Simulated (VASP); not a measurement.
Here is a VASP 6.6.1 calculation.

Contents of INCAR:

```
PREC     = Accurate       # precision mode
ENCUT    = 520            # plane-wave cutoff, eV
EDIFF    = 1E-6           # SCF threshold, eV
ISMEAR   = 0              # smearing method
SIGMA    = 0.05           # smearing width, eV
LREAL    = F              # projectors in reciprocal space
LASPH    = T              # aspherical terms in the spheres
NELM     = 80             # most SCF steps
ALGO     = Normal         # electronic algorithm
ISIF     = 2              # what is computed and relaxed
LWAVE    = F              # write WAVECAR
LCHARG   = F              # write CHGCAR
GGA      = PE             # functional
NBANDS   = 16             # bands
```

KPOINTS

```
Automatic mesh
0
Gamma
  8 8 8
```

POSCAR

```
InP
1.0
    0.0000000000      2.8572375000      2.9305000000
    3.0037625000      0.0000000000      2.9305000000
    3.0037625000      2.8572375000      0.0000000000
In P
1 1
Direct
    0.0000000000      0.0000000000      0.0000000000
    0.7500000000      0.7500000000      0.7500000000
```

Potentials or basis: VASP PAW PBE potentials, release 64 (In_d, P).

Launch:

```sh
$ cat potpaw_PBE.64/In_d/POTCAR potpaw_PBE.64/P/POTCAR > POTCAR
$ mpirun -np 1 vasp_std > vasp.out
```

Q: Estimate the band gap on the k mesh.

A: 0.59 eV, direct.

Q: Estimate the pressure.

A: 3.3 GPa.

Stress tensor (GPa, compression positive):
```
2.22 0.00 0.00
0.00 4.22 0.00
0.00 0.00 3.37
```

Caveat: spin-orbit coupling is left out, which moves the levels of the heavy elements.

The PBE single point behind this (2 atoms in its input) took 38 s of wall time on one MPI rank of Intel Xeon Platinum 8488C (Sapphire Rapids). The host was shared with other jobs.
